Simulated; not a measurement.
# HgS (F-43m): a series of runs

Runs on HgS. Level: PBEsol. Tasks: relaxation of cell and atoms.

Program: an electronic-structure code. These are calculated values, not measurements. Logs are shortened: lines on timing, memory, paths and dates and some standing lists are left out, and cuts for length are marked.

## Step 1: The structure

Symmetry: F-43m, No. 216, cubic system. Conventional cell: a = 5.852 Å, b = 5.852 Å, c = 5.852 Å, α = 90.00°, β = 90.00°, γ = 90.00°. Hg (site symmetry -43m) is surrounded by 4 S at 2.53 Å. S (site symmetry -43m) has 4 Hg at 2.53 Å as nearest neighbours.

Measurements of this composition are mostly on another form, of space group No. 152.

## Step 2: Relaxation of cell and atoms, PBEsol, target pressure 20 GPa, at which the enthalpy is minimised

Contents of input.yaml:

```yaml
crystal:
  lattice:
    - [0.0, 2.92585, 2.92585]
    - [2.92585, 0.0, 2.92585]
    - [2.92585, 2.92585, 0.0]
  atoms:
    - { symbol: Hg, position: [0.0, 0.0, 0.0] }
    - { symbol: S, position: [0.75, 0.75, 0.75] }
kpoints:
  mp_grid: { grid: [8, 8, 8] }
scf:
  occupations: { method: fermi_dirac, width: 0.05 }
hamiltonian:
  xc: pbesol
  pseudopotentials: { kind: all_electron, lapw: { basis_error: 0.001 } }
output:
  forces: true
  stress: true
relax:
  f_tol: 0.02
  max_steps: 60
  cell: { p_target: 20 }
```

Potentials or basis: all-electron LAPW, scalar-relativistic.

On the command line:

```console
> dft run input.yaml --threads 1 --pin off --max-ram 3072MiB --backend cpu --events-out ev --progress --plain --runs-dir out
```

Output:

```text
Warning: RAYON_NUM_THREADS=1 ignored (pool sized by the plan → 1); use --threads N
The last accepted step is kept in <dir> (removed where the run ends without a failure and the disk answers)
LAPW: plane waves up to 8.373 Å⁻¹, error target 1.0e-3 eV per atom; small_component_spin mean_spin; S in spheres of 1.059 Å, 14 of its electrons in bands, Dirac shells []; Hg in spheres of 1.399 Å, 44 of its electrons in bands, Dirac shells [] (how accurate: hamiltonian.pseudopotentials.lapw.basis_error, Limitations)
Engine: dft, aarch64-unknown-linux-gnu
Pseudopotentials: kind: all_electron
Pseudopotential: Hg, LAPW, valence charge 44, lapw/all_electron/scalar/gaussian/Hg, Koelling and Harmon's equation, gaussian nucleus
Pseudopotential: S, LAPW, valence charge 14, lapw/all_electron/scalar/gaussian/S, Koelling and Harmon's equation, gaussian nucleus
Functional definition: PBEsol
  exchange = pbesol_x
  correlation = pbesol_c
Crystal: 2 atoms, lattice volume = 50.094 Å³
Basis set: ecut = 267.1022714508079 eV, 531 PW (Γ), exchange–correlation at level 2
Bands: 35, of which v1, the nominal top of the filled ones, is band 29 counted from 1 (28 counted from 0)
Symmetry: 24 space group operations
Space group: F-43m (ITA 216), of the structure as read, at distance tolerance 3.7e-5 Å
k-points: 29 of 512 (time reversal used)
Non-local potential: Hg, projectors of the file, none
Non-local potential: S, projectors of the file, none
Initial density: superposition of atomic densities (chi_scale 0.1, normalization cell, long waves kept (reshape's long-wave potential 0.00 eV rms))
Initial wavefunctions: plane waves of lowest kinetic energy (no species holds an atomic orbital)
Functional: x = pbesol(κ = 0.804, μ = 0.12345679012345678), c = pbesol(β = 0.046)
iter 1 solved again at ethr=1.80e-3 eV; its pass at ethr=1.00e-1 eV (dr2=1.04e0 eV) is discarded
SCF iter   1: F=—  HF=-544530.749448 eV  |F-HF|=—  |Δ(HF+E_count)|=         —  Δρ=3.29e-2  dr2=1.04e0  ethr=1.80e-3  ⟨swp⟩=2.1  Hψ=6338  notcnv=0
preconditioner: auto → none  [insulator: Δε(μ)=0.844 eV  Ē_g=12.676 eV  σ=0.050 eV  W_gap=0.77  n_scr=14 (ndim 8)  ℏωp=22.3 eV  f_vac=0.296  D(μ)=0.07/eV (n_scr^D=0)  ε∞_Penn≈4.1]
iter 2 solved again at ethr=1.36e-4 eV; its pass at ethr=1.80e-3 eV (dr2=7.89e-2 eV) is discarded
SCF iter   2: F=—  HF=-544530.391625 eV  |F-HF|=—  |Δ(HF+E_count)|=   3.58e-1  Δρ=1.18e-2  dr2=7.89e-2  ethr=1.36e-4  ⟨swp⟩=2.0  Hψ=5155  notcnv=0
SCF iter   3: F=—  HF=-544530.317769 eV  |F-HF|=—  |Δ(HF+E_count)|=   7.39e-2  Δρ=5.15e-3  dr2=9.58e-3  ethr=1.36e-4  ⟨swp⟩=3.0  Hψ=3084  notcnv=0
SCF iter   4: F=—  HF=-544530.315389 eV  |F-HF|=—  |Δ(HF+E_count)|=         —  Δρ=9.95e-4  dr2=3.81e-4  ethr=1.65e-5  ⟨swp⟩=2.0  Hψ=2843  notcnv=0
the basis was enlarged: its passes take 99.7 KiB over the memory plan, 1 of 1 planned eigensolver slots
SCF iter   5: F=—  HF=-544530.314987 eV  |F-HF|=—  |Δ(HF+E_count)|=   4.02e-4  Δρ=1.67e-4  dr2=7.27e-6  ethr=6.57e-7  ⟨swp⟩=2.0  Hψ=2844  notcnv=0
SCF iter   6: F=—  HF=-544530.314989 eV  |F-HF|=—  |Δ(HF+E_count)|=   1.95e-6  Δρ=2.58e-5  dr2=2.61e-7  ethr=1.25e-8  ⟨swp⟩=3.0  Hψ=2902  notcnv=0
SCF iter   7: F=-544530.314989 eV  HF=-544530.314989 eV  |F-HF|=2.49e-8  |Δ(HF+E_count)|=   1.05e-7  Δρ=6.47e-6  dr2=1.39e-8  ethr=4.50e-10  ⟨swp⟩=3.0  Hψ=2973  notcnv=0
SCF 1 converged in 7 iterations: F = -544530.314989 eV  dr2 = 1.39e-8
relax step   1: F+E_penalty+E_count = -544530.31498921 eV  Δ(F+E_penalty+E_count) = +0.000e0 eV  max|allowed force component| = 2.128e-16 eV/Å  Δτ_max = 0.0000 Å  P = +0.801 GPa  Ω = 50.094 Å³  (7 SCF iters, accepted)
Crystal: 2 atoms, lattice volume = 43.119 Å³
Basis set: ecut = 295.18089264336305 eV, 531 PW (Γ), exchange–correlation at level 2
Initial density: handed on by an earlier stage of this run
Initial wavefunctions: those handed on with the density
iter 1 solved again at ethr=2.41e-6 eV; its pass at ethr=1.00e-1 eV (dr2=1.40e-3 eV) is discarded
SCF iter   1: F=—  HF=-544530.020092 eV  |F-HF|=—  |Δ(HF+E_count)|=         —  Δρ=1.52e-3  dr2=1.53e-3  ethr=2.41e-6  ⟨swp⟩=4.3  Hψ=5424  notcnv=0
preconditioner: auto → none  [insulator: Δε(μ)=0.818 eV  Ē_g=13.962 eV  σ=0.050 eV  W_gap=0.71  n_scr=14 (ndim 8)  ℏωp=24.0 eV  f_vac=0.256  D(μ)=0.06/eV (n_scr^D=0)  ε∞_Penn≈4.0]
SCF iter   2: F=—  HF=-544530.019708 eV  |F-HF|=—  |Δ(HF+E_count)|=   3.83e-4  Δρ=5.96e-4  dr2=2.40e-4  ethr=2.41e-6  ⟨swp⟩=3.0  Hψ=2903  notcnv=0
SCF iter   3: F=—  HF=-544530.019723 eV  |F-HF|=—  |Δ(HF+E_count)|=   1.50e-5  Δρ=2.56e-4  dr2=3.22e-5  ethr=4.14e-7  ⟨swp⟩=2.0  Hψ=2842  notcnv=0
iter 4 solved again at ethr=3.20e-9 eV; its pass at ethr=5.56e-8 eV (dr2=1.86e-6 eV) is discarded
SCF iter   4: F=—  HF=-544530.019734 eV  |F-HF|=—  |Δ(HF+E_count)|=   1.04e-5  Δρ=5.60e-5  dr2=1.86e-6  ethr=3.20e-9  ⟨swp⟩=2.0  Hψ=4985  notcnv=0
SCF iter   5: F=—  HF=-544530.019733 eV  |F-HF|=—  |Δ(HF+E_count)|=   1.11e-6  Δρ=2.26e-5  dr2=1.46e-7  ethr=3.20e-9  ⟨swp⟩=2.4  Hψ=2855  notcnv=0
SCF iter   6: F=-544530.019733 eV  HF=-544530.019733 eV  |F-HF|=5.59e-9  |Δ(HF+E_count)|=   1.79e-7  Δρ=3.90e-6  dr2=4.95e-9  ethr=2.51e-10  ⟨swp⟩=3.0  Hψ=2975  notcnv=0
SCF 2 converged in 6 iterations: F = -544530.019733 eV  dr2 = 4.95e-9
relax step   2: F+E_penalty+E_count = -544530.01973280 eV  Δ(F+E_penalty+E_count) = +2.953e-1 eV  max|allowed force component| = 2.082e-16 eV/Å  Δτ_max = 0.0000 Å  P = +14.634 GPa  Ω = 43.119 Å³  (6 SCF iters, accepted)
Crystal: 2 atoms, lattice volume = 40.914 Å³
Basis set: ecut = 305.6951863008269 eV, 531 PW (Γ), exchange–correlation at level 2
iter 1 solved again at ethr=6.21e-7 eV; its pass at ethr=1.00e-1 eV (dr2=3.60e-4 eV) is discarded
SCF iter   1: F=—  HF=-544529.770023 eV  |F-HF|=—  |Δ(HF+E_count)|=         —  Δρ=7.62e-4  dr2=3.88e-4  ethr=6.21e-7  ⟨swp⟩=4.1  Hψ=5371  notcnv=0
preconditioner: auto → none  [insulator: Δε(μ)=0.828 eV  Ē_g=14.285 eV  σ=0.050 eV  W_gap=0.69  n_scr=14 (ndim 8)  ℏωp=24.6 eV  f_vac=0.246  D(μ)=0.06/eV (n_scr^D=0)  ε∞_Penn≈4.0]
SCF iter   2: F=—  HF=-544529.769906 eV  |F-HF|=—  |Δ(HF+E_count)|=   1.17e-4  Δρ=2.47e-4  dr2=4.11e-5  ethr=6.21e-7  ⟨swp⟩=3.0  Hψ=2881  notcnv=0
SCF iter   3: F=—  HF=-544529.769904 eV  |F-HF|=—  |Δ(HF+E_count)|=   2.38e-6  Δρ=1.17e-4  dr2=6.57e-6  ethr=7.09e-8  ⟨swp⟩=2.0  Hψ=2815  notcnv=0
SCF iter   4: F=—  HF=-544529.769908 eV  |F-HF|=—  |Δ(HF+E_count)|=   4.01e-6  Δρ=4.85e-5  dr2=1.52e-6  ethr=1.13e-8  ⟨swp⟩=2.9  Hψ=2848  notcnv=0
iter 5 solved again at ethr=9.36e-11 eV; its pass at ethr=2.63e-9 eV (dr2=5.43e-8 eV) is discarded
SCF iter   5: F=-544529.769908 eV  HF=-544529.769908 eV  |F-HF|=3.76e-8  |Δ(HF+E_count)|=   1.60e-7  Δρ=1.09e-5  dr2=5.43e-8  ethr=9.36e-11  ⟨swp⟩=2.0  Hψ=4932  notcnv=0
SCF 3 converged in 5 iterations: F = -544529.769908 eV  dr2 = 5.43e-8
relax step   3: F+E_penalty+E_count = -544529.76990819 eV  Δ(F+E_penalty+E_count) = +2.498e-1 eV  max|allowed force component| = 3.377e-16 eV/Å  Δτ_max = 0.0000 Å  P = +21.992 GPa  Ω = 40.914 Å³  (5 SCF iters, accepted)
Crystal: 2 atoms, lattice volume = 41.488 Å³
Basis set: ecut = 302.86685615136724 eV, 531 PW (Γ), exchange–correlation at level 2
iter 1 solved again at ethr=5.29e-8 eV; its pass at ethr=1.00e-1 eV (dr2=3.07e-5 eV) is discarded
SCF iter   1: F=—  HF=-544529.844942 eV  |F-HF|=—  |Δ(HF+E_count)|=         —  Δρ=2.08e-4  dr2=3.01e-5  ethr=5.29e-8  ⟨swp⟩=4.1  Hψ=5266  notcnv=0
preconditioner: auto → none  [insulator: Δε(μ)=0.824 eV  Ē_g=14.203 eV  σ=0.050 eV  W_gap=0.70  n_scr=14 (ndim 8)  ℏωp=24.5 eV  f_vac=0.246  D(μ)=0.06/eV (n_scr^D=0)  ε∞_Penn≈4.0]
iter 2 solved again at ethr=5.09e-9 eV; its pass at ethr=5.19e-8 eV (dr2=2.95e-6 eV) is discarded
SCF iter   2: F=—  HF=-544529.844932 eV  |F-HF|=—  |Δ(HF+E_count)|=   9.90e-6  Δρ=6.40e-5  dr2=2.95e-6  ethr=5.09e-9  ⟨swp⟩=2.0  Hψ=4944  notcnv=0
SCF iter   3: F=—  HF=-544529.844932 eV  |F-HF|=—  |Δ(HF+E_count)|=   5.93e-7  Δρ=2.90e-5  dr2=4.30e-7  ethr=5.09e-9  ⟨swp⟩=2.0  Hψ=2819  notcnv=0
SCF iter   4: F=-544529.844932 eV  HF=-544529.844932 eV  |F-HF|=4.13e-8  |Δ(HF+E_count)|=   2.83e-7  Δρ=1.07e-5  dr2=7.37e-8  ethr=7.41e-10  ⟨swp⟩=2.9  Hψ=2856  notcnv=0
SCF 4 converged in 4 iterations: F = -544529.844932 eV  dr2 = 7.37e-8
relax step   4: F+E_penalty+E_count = -544529.84493199 eV  Δ(F+E_penalty+E_count) = -7.502e-2 eV  max|allowed force component| = 2.359e-16 eV/Å  Δτ_max = 0.0000 Å  P = +19.882 GPa  Ω = 41.488 Å³  (4 SCF iters, accepted)
Crystal: 2 atoms, lattice volume = 41.456 Å³
Basis set: ecut = 303.0252388831301 eV, 531 PW (Γ), exchange–correlation at level 2
iter 1 solved again at ethr=2.07e-10 eV; its pass at ethr=1.00e-1 eV (dr2=1.20e-7 eV) is discarded
SCF iter   1: F=—  HF=-544529.840884 eV  |F-HF|=—  |Δ(HF+E_count)|=         —  Δρ=1.04e-5  dr2=7.30e-8  ethr=2.07e-10  ⟨swp⟩=5.0  Hψ=5261  notcnv=0
preconditioner: auto → none  [insulator: Δε(μ)=0.824 eV  Ē_g=14.206 eV  σ=0.050 eV  W_gap=0.70  n_scr=14 (ndim 8)  ℏωp=24.5 eV  f_vac=0.246  D(μ)=0.06/eV (n_scr^D=0)  ε∞_Penn≈4.0]
SCF iter   2: F=-544529.840884 eV  HF=-544529.840884 eV  |F-HF|=3.13e-8  |Δ(HF+E_count)|=   3.15e-8  Δρ=4.69e-6  dr2=1.17e-8  ethr=1.26e-10  ⟨swp⟩=3.0  Hψ=2885  notcnv=0
SCF 5 converged in 2 iterations: F = -544529.840884 eV  dr2 = 1.17e-8
relax step   5: F+E_penalty+E_count = -544529.84088439 eV  Δ(F+E_penalty+E_count) = +4.048e-3 eV  max|allowed force component| = 2.822e-16 eV/Å  Δτ_max = 0.0000 Å  P = +19.998 GPa  Ω = 41.456 Å³  (2 SCF iters, accepted)
iter 1 solved again at ethr=2.02e-11 eV; its pass at ethr=1.00e-1 eV (dr2=1.17e-8 eV) is discarded
SCF iter   1: F=—  HF=-544529.840884 eV  |F-HF|=—  |Δ(HF+E_count)|=         —  Δρ=4.69e-6  dr2=1.17e-8  ethr=2.02e-11  ⟨swp⟩=3.7  Hψ=4923  notcnv=0
SCF iter   2: F=-544529.840884 eV  HF=-544529.840884 eV  |F-HF|=4.89e-9  |Δ(HF+E_count)|=   3.38e-8  Δρ=2.10e-6  dr2=2.76e-9  ethr=2.01e-11  ⟨swp⟩=3.0  Hψ=2990  notcnv=0
SCF 6 converged in 2 iterations: F = -544529.840884 eV  dr2 = 2.76e-9
relax step   6: F+E_penalty+E_count = -544529.84088417 eV  Δ(F+E_penalty+E_count) = +2.166e-7 eV  max|allowed force component| = 2.174e-16 eV/Å  Δτ_max = 0.0000 Å  P = +19.997 GPa  Ω = 41.456 Å³  stress off target by 2.58e-3 GPa  SCF on the basis re-selected at this cell (its energy is not comparable with the rows above)  (2 SCF iters)
basis re-selected at this cell: Δ(F+E_penalty+E_count) = +2.166e-7 eV, ΔP = -0.001 GPa vs the last step (what re-selecting the basis moved, after the strain that the cell walked since its last selection, with what the two solves' SCF thresholds leave and, on support functions, any second-order correction that the steps lacked; it is no measure of the basis error at this ecutwfc). This SCF's stress stands 2.58e-3 GPa from its target on what of the cell is left free (relax.cell.stress_tol is 5.00e-2 GPa) and its largest allowed force component is 2.17e-16 eV/Å (relax.f_tol is 2.00e-2 eV/Å): within both
SCF converged after 2 iterations
Free energy (F): -544529.840884 eV
Harris-Foulkes:  -544529.840884 eV  (|F-HF|=4.89e-9)
Internal energy: -544529.840409 eV  (E = F + TS)
E sigma→0 (E₀):  -544529.840647 eV
Entropy (-TS):   -0.000475 eV (-0.237 meV/atom)
Fermi energy:    13.954265 eV
--- Per-component energies (eV) ---
  E_band       = -6002.431135
  E_kinetic    = 621410.647416
  E_xc         = -10672.273891
  E_electrostatic = -1155268.213934  (all electrons and nuclei)
  E_smearing   = -0.000475  (= −TS)
  E_closure    = 0.000000  (closes the sum)
  E_atoms      = -544525.023000  (free atoms, spherical and without spin; not in F)
  Σ components = -544529.840884   (vs F -544529.840884, Δ=0.00e0)
  Basis errors (estimates in eV, not in F): energy 5.8e-4 per atom: plane waves 5.3e-4 (3.1e-4 summed), levels above the bands 1.4e-91, relativity 4.9e-8, radial functions 5.1e-5, core shells 1.4e-7; eigenvalues (radial functions only) 9.2e-7; not estimated: angular momenta, meshes, grids; target (lapw.basis_error) 1.0e-3; muffin-tin radii S 0.994 Å, Hg 1.313 Å
--- Forces (eV/Å), atoms counted from 1 ---
  atom   1  Hg     0.00000000    -0.00000000    -0.00000000
  atom   2  S     -0.00000000     0.00000000     0.00000000
  max |Σ_I F_I| component: 6.48e-17 eV/Å
--- Stress (GPa, compression-positive) ---
       19.997423      -0.000000      -0.000000
       -0.000000      19.997423      -0.000000
       -0.000000      -0.000000      19.997423
  P = ⅓ Tr σ = 19.9974 GPa (199.974 kbar)
--- Relaxed structure (5 steps of the walk, 5 accepted, 1 SCFs on fresh bases) ---
  F+E_penalty+E_count = -544529.84088417 eV   max|allowed force component| = 2.174e-16 eV/Å   (the final SCF, on the basis selected at the relaxed cell)
  cell:  # Å, volume = 41.4557 Å³
    - [4.891557151579766e-33, 2.746954379312958, 2.746954379312958]
    - [2.746954379312958, -1.1158864752041341e-32, 2.746954379312958]
    - [2.746954379312958, 2.746954379312958, -6.573029922435312e-33]
  atoms:
    - { symbol: Hg, position: [-1.629845272103427e-33, 1.3363771288723513e-33, 1.6915558629697746e-33] }
    - { symbol: S, position: [0.75, 0.75, 0.75] }
```

Run time: 74 s. Hardware: 1 thread of Arm Neoverse V1, shared host; peak memory 0.31 GiB.

What came out:

| Property | Result |
| --- | --- |
| Free energy | -544529.8409 eV |
| Relaxed volume | 20.73 Å³/atom |
| Relaxed cell | a = 3.885 Å, b = 3.885 Å, c = 3.885 Å, α = 60.00°, β = 60.00°, γ = 60.00° |
| Space group after relaxing (to 0.05 Å) | F-43m (No. 216) |
| Energy change on relaxing (the enthalpy is what falls) | +237.1 meV/atom |
| Ionic steps | 6 |
| Pressure after relaxing | 20.0 GPa |

The path:
```
step  energy change (eV)  largest force (eV/Å)  volume (Å³)
   1              0.0000                0.0000        50.09
   2              0.2953                0.0000        43.12
   3              0.5451                0.0000        40.91
   4              0.4701                0.0000        41.49
   5              0.4741                0.0000        41.46
   6              0.4741                0.0000        41.46
```

Final structure:
```xyz
2
Lattice="0.0000 2.7470 2.7470 2.7470 0.0000 2.7470 2.7470 2.7470 0.0000" Properties=species:S:1:pos:R:3 pbc="T T T"
Hg    0.0000    0.0000    0.0000
S     4.1204    4.1204    4.1204
```

Caveat: the volume moved by over 15 %. Spin-orbit coupling is left out, which matters for the levels of Hg.

(Part 1 of 2 ends here.)
